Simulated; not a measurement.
# Hf5TiSi6O24: the cost of one run

Program: an electronic-structure code. Level of theory: DFT PBE, scalar-relativistic, plane waves, PAW. These are calculated values, not measurements.

4 further runs of the same task are left out: 4 set aside as unsound or not needed.

## Step 1: The structure to begin with

The cell holds 36 atoms (Hf5O24Si6Ti): a = 6.645 Å, b = 6.645 Å, c = 10.173 Å, α = 109.06°, β = 109.06°, γ = 90.00°.

The coordinates of this cell stand in the input of its own run.

The host was relaxed before at PBE: a = 6.645 Å, b = 6.645 Å, c = 6.015 Å, α = 90.00°, β = 90.00°, γ = 90.00° (conventional cell), 11.066 Å³/atom.

Places, in fractions of the supercell: Ti in place of Hf at (0.000, 0.000, 0.000). The start keeps the symmetry of the ideal site.

Earlier runs gave the host's free energy in this supercell, -111815.190 eV, its gap, 5.31 eV.

## Step 2: Charge 0, atoms relaxed

Input file input.yaml:

```yaml
crystal:
  lattice:
    - [-6.6449050358, 0.0, 0.0]
    - [0.0, 6.6449050358, 0.0]
    - [3.3224525179, -3.3224525179, -9.0224221558]
  atoms:
    - { symbol: Ti, position: [0.0, 0.0, 0.0] }
    - { symbol: Hf, position: [0.3333333333, 0.3333333333, 0.6666666667] }
    - { symbol: Hf, position: [0.6666666667, 0.6666666667, 0.3333333333] }
    - { symbol: Hf, position: [0.25, 0.75, 0.5] }
    - { symbol: Hf, position: [0.5833333333, 0.0833333333, 0.1666666667] }
    - { symbol: Hf, position: [0.9166666667, 0.4166666667, 0.8333333333] }
    - { symbol: Si, position: [0.75, 0.25, 0.5] }
    - { symbol: Si, position: [0.0833333333, 0.5833333333, 0.1666666667] }
    - { symbol: Si, position: [0.4166666667, 0.9166666667, 0.8333333333] }
    - { symbol: Si, position: [0.8333333333, 0.8333333333, 0.6666666667] }
    - { symbol: Si, position: [0.1666666667, 0.1666666667, 0.3333333333] }
    - { symbol: Si, position: [0.5, 0.5, 1.0] }
    - { symbol: O, position: [0.8936870261, 0.7094779486, 0.7873740523] }
    - { symbol: O, position: [0.2270203595, 0.042811282, 0.4540407189] }
    - { symbol: O, position: [0.5603536928, 0.3761446153, 0.1207073856] }
    - { symbol: O, position: [0.6261446153, 0.3103536928, 0.6207073856] }
    - { symbol: O, position: [0.9594779486, 0.6436870261, 0.2873740523] }
    - { symbol: O, position: [0.292811282, 0.9770203595, 0.9540407189] }
    - { symbol: O, position: [0.9945627703, 0.3103536928, 0.6207073856] }
    - { symbol: O, position: [0.3278961036, 0.6436870261, 0.2873740523] }
    - { symbol: O, position: [0.661229437, 0.9770203595, 0.9540407189] }
    - { symbol: O, position: [0.2270203595, 0.411229437, 0.4540407189] }
    - { symbol: O, position: [0.5603536928, 0.7445627703, 0.1207073856] }
    - { symbol: O, position: [0.8936870261, 0.0778961036, 0.7873740523] }
    - { symbol: O, position: [0.957188718, 0.7729796405, 0.5459592811] }
    - { symbol: O, position: [0.2905220514, 0.1063129739, 0.2126259477] }
    - { symbol: O, position: [0.6238553847, 0.4396463072, 0.8792926144] }
    - { symbol: O, position: [0.6896463072, 0.3738553847, 0.3792926144] }
    - { symbol: O, position: [0.0229796405, 0.707188718, 0.0459592811] }
    - { symbol: O, position: [0.3563129739, 0.0405220514, 0.7126259477] }
    - { symbol: O, position: [0.6896463072, 0.0054372297, 0.3792926144] }
    - { symbol: O, position: [0.0229796405, 0.338770563, 0.0459592811] }
    - { symbol: O, position: [0.3563129739, 0.6721038964, 0.7126259477] }
    - { symbol: O, position: [0.9221038964, 0.1063129739, 0.2126259477] }
    - { symbol: O, position: [0.2554372297, 0.4396463072, 0.8792926144] }
    - { symbol: O, position: [0.588770563, 0.7729796405, 0.5459592811] }
  host:
    lattice:
      - [-3.3224525179, 3.3224525179, 3.0074740519]
      - [3.3224525179, -3.3224525179, 3.0074740519]
      - [3.3224525179, 3.3224525179, -3.0074740519]
    atoms:
      - { symbol: Hf, position: [0.0, 0.0, 0.0] }
      - { symbol: Hf, position: [0.75, 0.25, 0.5] }
      - { symbol: Si, position: [0.25, 0.75, 0.5] }
      - { symbol: Si, position: [0.5, 0.5, 0.0] }
      - { symbol: O, position: [0.1347298441, 0.3189389216, 0.8157909225] }
      - { symbol: O, position: [0.0689389216, 0.7531479991, 0.6842090775] }
      - { symbol: O, position: [0.0689389216, 0.3847298441, 0.3157909225] }
      - { symbol: O, position: [0.5031479991, 0.3189389216, 0.1842090775] }
      - { symbol: O, position: [0.6810610784, 0.4968520009, 0.8157909225] }
      - { symbol: O, position: [0.6152701559, 0.9310610784, 0.6842090775] }
      - { symbol: O, position: [0.2468520009, 0.9310610784, 0.3157909225] }
      - { symbol: O, position: [0.6810610784, 0.8652701559, 0.1842090775] }
basis:
  ecutwfc: 420
  xc_grid: 2
kpoints:
  mp_grid: { grid: [2, 2, 2], shift: [0.0, 0.0, 0.0] }
hamiltonian:
  xc: pbe
scf:
  occupations: { method: gaussian, width: 0.02 }
output:
  forces: true
  stress: false
  eigenvalues: true
  charged_corrections: { defect_position: [0.0, 0.0, 0.0] }
relax:
  adjacent_minimum: "off"
  f_tol: 0.03
  max_steps: 40
```

Launch:

```sh
dft run input.yaml --threads 8 --pin off --max-ram 16384MiB --backend cpu --events-out ev --progress --plain --runs-dir out
```

Q: Estimate wall time and peak memory on 8 threads of Arm Neoverse V2, shared host.

About 11 s, with a peak of 1.6 GiB.
